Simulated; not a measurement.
Mg on a Ga site in GaAs

Level of theory: DFT LDA, scalar-relativistic, plane waves, PAW. Run with 420 eV cutoff, 2×2×2 k-mesh, Gaussian smearing of 0.02 eV, collinear spin in charge 0 alone.

Host crystal, relaxed:

```
CELL_PARAMETERS angstrom
0.00000 2.80169 2.80169
2.80169 0.00000 2.80169
2.80169 2.80169 0.00000
ATOMIC_POSITIONS crystal
Ga 0.00000 0.00000 0.00000
As 0.75000 0.75000 0.75000
```

Supercell of 54 atoms, rows in host cell vectors: 0 0 -3; 0 3 -3; 3 0 -3. Atoms relax at the host's cell from a start displaced at random by 0.06 Å near the defect, so other minima may exist. The cell is small, so energies carry finite-size errors of tenths of an eV. The host's Kohn–Sham gap is 0.49 eV.

Starting moments were lost in some runs.

Defect: Mg on a Ga site, charge -1.

Command:

```bash
dft run input.yaml --threads 8 --pin off --max-ram 20480MiB --backend cpu --events-out ev --progress --plain --runs-dir out
```

The input:

```yaml
crystal:
  lattice:
    - [-8.4050723877, -8.4050723877, 0.0]
    - [0.0, -8.4050723877, 8.4050723877]
    - [-8.4050723877, 0.0, 8.4050723877]
  atoms:
    - { symbol: Mg, position: [0.6651712364, 0.0049410531, -0.0022530177] }
    - { symbol: Ga, position: [0.3340808759, -0.0009076569, -0.0014286061] }
    - { symbol: Ga, position: [0.0011425218, -0.0009491976, -0.0014326523] }
    - { symbol: Ga, position: [0.6653782185, 0.3351273809, -0.0013844276] }
    - { symbol: Ga, position: [0.3344090444, 0.3348934796, -0.0014807097] }
    - { symbol: Ga, position: [4.71499e-05, 0.3336746343, -0.0006324772] }
    - { symbol: Ga, position: [0.6653870441, 0.6680090556, -0.0014457796] }
    - { symbol: Ga, position: [0.3332738617, 0.6669502473, -0.0003546515] }
    - { symbol: Ga, position: [0.0014695926, 0.6678288251, -0.0014405849] }
    - { symbol: Ga, position: [0.6651867476, -0.0010690516, 0.3344333754] }
    - { symbol: Ga, position: [0.3346706667, -0.0011001767, 0.3345564876] }
    - { symbol: Ga, position: [5.59275e-05, -0.0001023914, 0.3331114915] }
    - { symbol: Ga, position: [0.666242297, 0.3337421765, 0.3330785175] }
    - { symbol: Ga, position: [0.3337185934, 0.333228305, 0.3326489635] }
    - { symbol: Ga, position: [0.0002389045, 0.3336466344, 0.3331904663] }
    - { symbol: Ga, position: [0.6654321054, 0.6680796508, 0.3343666185] }
    - { symbol: Ga, position: [0.3336858327, 0.6675157437, 0.3326593996] }
    - { symbol: Ga, position: [0.9994037352, 0.6674589851, 0.3326209202] }
    - { symbol: Ga, position: [0.66535034, -0.0009791613, 0.6671701173] }
    - { symbol: Ga, position: [0.3332506017, 0.0001851008, 0.6664728168] }
    - { symbol: Ga, position: [0.0015635596, -0.0010593912, 0.6674634695] }
    - { symbol: Ga, position: [0.6654834508, 0.3350808072, 0.6671152263] }
    - { symbol: Ga, position: [0.3337915164, 0.3332730736, 0.6667866265] }
    - { symbol: Ga, position: [0.99950332, 0.3332111834, 0.6667775856] }
    - { symbol: Ga, position: [0.666335042, 0.6669697744, 0.6664964082] }
    - { symbol: Ga, position: [0.3334438272, 0.6669614119, 0.6665289318] }
    - { symbol: Ga, position: [-0.0005790708, 0.6675757139, 0.6668595016] }
    - { symbol: As, position: [0.9166644985, 0.2502651207, 0.2497211827] }
    - { symbol: As, position: [0.5837901022, 0.249754228, 0.249328046] }
    - { symbol: As, position: [0.2504824294, 0.2496977257, 0.2493094282] }
    - { symbol: As, position: [0.9162244349, 0.5838730714, 0.2492989217] }
    - { symbol: As, position: [0.5838195966, 0.5839922095, 0.2492896507] }
    - { symbol: As, position: [0.249836788, 0.583621087, 0.2499591358] }
    - { symbol: As, position: [0.9160124012, 0.917529907, 0.249254306] }
    - { symbol: As, position: [0.5811596187, 0.9160903382, 0.2552766596] }
    - { symbol: As, position: [0.2503692167, 0.9175389697, 0.2492753215] }
    - { symbol: As, position: [0.9162729503, 0.2497262356, 0.5834252855] }
    - { symbol: As, position: [0.5838878176, 0.2497447467, 0.5833497585] }
    - { symbol: As, position: [0.2499007757, 0.2504644727, 0.5830622147] }
    - { symbol: As, position: [0.9167104125, 0.5836249421, 0.5830581423] }
    - { symbol: As, position: [0.5835299611, 0.5834716926, 0.5827651561] }
    - { symbol: As, position: [0.249871672, 0.583614344, 0.5830771881] }
    - { symbol: As, position: [0.9161643914, 0.9175893868, 0.5833281371] }
    - { symbol: As, position: [0.5833515213, 0.9169891562, 0.5828055175] }
    - { symbol: As, position: [0.2499831017, 0.9169584501, 0.5829011899] }
    - { symbol: As, position: [0.9161698884, 0.2498210133, 0.9168631409] }
    - { symbol: As, position: [0.5835799246, 0.2537442809, 0.9146376446] }
    - { symbol: As, position: [0.2503677823, 0.2497591775, 0.9169026845] }
    - { symbol: As, position: [0.9161930479, 0.5839034178, 0.9169568544] }
    - { symbol: As, position: [0.5833957808, 0.5835620417, 0.9165462265] }
    - { symbol: As, position: [0.2499124533, 0.5832849421, 0.916584489] }
    - { symbol: As, position: [0.9248831996, 0.9135973324, 0.9129263671] }
    - { symbol: As, position: [0.5778116834, 0.9186977912, 0.9104459112] }
    - { symbol: As, position: [0.2497372867, 0.9169529785, 0.9164724228] }
  host:
    lattice:
      - [0.0, 2.8016907959, 2.8016907959]
      - [2.8016907959, 0.0, 2.8016907959]
      - [2.8016907959, 2.8016907959, 0.0]
    atoms:
      - { symbol: Ga, position: [0.0, 0.0, 0.0] }
      - { symbol: As, position: [0.75, 0.75, 0.75] }
total_charge: -1
basis:
  ecutwfc: 420
  xc_grid: 2
kpoints:
  mp_grid: { grid: [2, 2, 2], shift: [0.0, 0.0, 0.0] }
hamiltonian:
  xc: lda
scf:
  occupations: { method: gaussian, width: 0.02 }
output:
  forces: true
  stress: false
  eigenvalues: true
  charged_corrections:
    defect_position: [0.66666667, 0.0, 0.0]
    epsilon: [[15.8256, 0.0, 0.0], [0.0, 15.8256, 0.0], [0.0, 0.0, 15.8256]]
relax:
  adjacent_minimum: "off"
  f_tol: 0.025
  max_steps: 45
```

From the output:

```
Warning: RAYON_NUM_THREADS=8 ignored (pool sized by the plan → 8); use --threads N
Crystal: 54 atoms, lattice volume = 1187.557 Å³
Basis set: ecut = 420 eV, 23289 PW (Γ), exchange–correlation on 160×160×160 points (8 copies of the dense FFT grid, shifted against one another)
Bands: 453, of which v1, the nominal top of the filled ones, is band 377 counted from 1 (376 counted from 0)
Symmetry: 1 space group operations
Space group: P1 (ITA 1), of the structure as read, at distance tolerance 1.1e-4 Å
k-points: 8
relax step   1: F+E_penalty+E_count = -227180.36218240 eV  Δ(F+E_penalty+E_count) = +0.000e0 eV  max|allowed force component| = 6.608e-1 eV/Å  Δτ_max = 0.0000 Å
relax step   2: F+E_penalty+E_count = -227180.41255663 eV  Δ(F+E_penalty+E_count) = -5.037e-2 eV  max|allowed force component| = 8.959e-2 eV/Å  Δτ_max = 0.0581 Å
relax step   3: F+E_penalty+E_count = -227180.41520930 eV  Δ(F+E_penalty+E_count) = -2.653e-3 eV  max|allowed force component| = 1.457e-2 eV/Å  Δτ_max = 0.0140 Å
SCF converged after 6 iterations
Free energy (F): -227180.415209 eV
E sigma→0 (E₀):  -227180.415209 eV
Fermi energy:    8.481504 eV
```

The relaxation gained 0.05 eV in 3 steps. Time: 6 min on 8 threads of Intel(R) Xeon(R) Processor @ 2.50GHz (Skylake/Cascade Lake) (shared host), peak memory 16 GiB.